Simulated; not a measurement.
Space group P4/nmm:1 (No. 129). a = 3.888 Å, b = 3.888 Å, c = 8.355 Å, α = 90.00°, β = 90.00°, γ = 90.00°
```tsv
atom	site	symmetry	x	y	z
Ca	2c	4mm	0.5000	0.0000	0.8414
Fe	2b	-4m2	0.0000	0.0000	0.5000
As	2c	4mm	0.5000	0.0000	0.3476
F	2a	-4m2	0.0000	0.0000	0.0000
```

Equation of state of this CaFeAsF structure (not necessarily the ground state), with shape and atoms relaxed at each volume where symmetry leaves them free. It has no gap at any of these volumes. Computed with DFT PBE, scalar-relativistic, plane waves, PAW.

Cutoff 420 eV; k points 10×10×4 on the computed 8-atom cell (Γ-centred); Gaussian smearing, width 0.10 eV; collinear spin.

```csv
V (Å³/atom),E − E(largest V) (meV/atom),P (GPa)
14.844,2.94,5.71
15.318,-9.20,2.62
15.791,-12.94,0.00
16.265,-9.52,-2.24
16.739,0.00,-4.13
```

**Question.** Fit a third-order Birch–Murnaghan equation to E(V).

**Answer.** V0 = 15.79 Å³/atom, B0 = 81 GPa, B0' = 4.3.

Cost: 5 runs of about 27 core-minutes in all, on AMD EPYC 7B13 (Zen 3) (shared hosts).